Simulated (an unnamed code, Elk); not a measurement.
## Core levels of NaLuS2

```xyz
4
Lattice="1.9455 1.1232 6.6167 -1.9455 1.1232 6.6167 0.0000 -2.2464 6.6167" Properties=species:S:1:pos:R:3 pbc="T T T"
Na    0.0000    0.0000    0.0000
Lu    0.0000    0.0000    9.9250
S     0.0000    0.0000    4.7930
S     0.0000    0.0000   15.0570
```

Atom numbers follow the list: Na1, Lu2, S3, S4.

The structure is an experimental refinement, used without relaxation.

Method: Elk 11.2.3 with local patches, DFT, PBE, all-electron APW+lo, Dirac cores, scalar-relativistic bands.

The runs use a Γ-centred 7×7×7 k mesh, Fermi–Dirac smearing of 0.0272 eV, R·Kmax = 8 on the mean sphere radius, lmax = 10, no spin polarisation; Elk's stock basis has no local orbital for empty d or f shells, so empty levels can lie too high; the unnamed code's LAPW agrees with Elk's plain run of this crystal within 0.15 eV in the gap (where the two part, Elk's levels and gaps are left out).

Levels are Kohn–Sham eigenvalues in eV below the valence-band top. Cores are solved by the Dirac equation on point nuclei, without Breit or QED terms; the bands are scalar-relativistic. These are initial-state values: measured binding energies are usually larger (except deep s levels of the heaviest atoms), while splittings and shifts carry over better.

Na1 (sphere radius 2.06 bohr, 9.97 e inside): 1s 1027.40
Lu2 (sphere radius 2.62 bohr, 68.89 e inside): 1s 63159.5, 2s 10739.8, 2p1/2 10249.3, 2p3/2 9131.7, 3s 2429.3, 3p1/2 2212.6, 3p3/2 1974.24, 3d3/2 1606.97, 3d5/2 1554.93, 4s 478.93, 4p1/2 390.73, 4p3/2 336.49, 4d3/2 191.62, 4d5/2 181.71
S3 (sphere radius 2.06 bohr, 14.16 e inside): 1s 2397.6, 2s 203.78, 2p1/2 149.39, 2p3/2 148.13

What are the spin–orbit splittings of the core shells of Lu2?

2p 1117.6 eV, 3p 238.4 eV, 3d 52.0 eV, 4p 54.2 eV, 4d 9.9 eV.

Wall times with 4 atoms in the input: unnamed code, 66 s, on one thread (processor not recorded). The unnamed code was a development build.
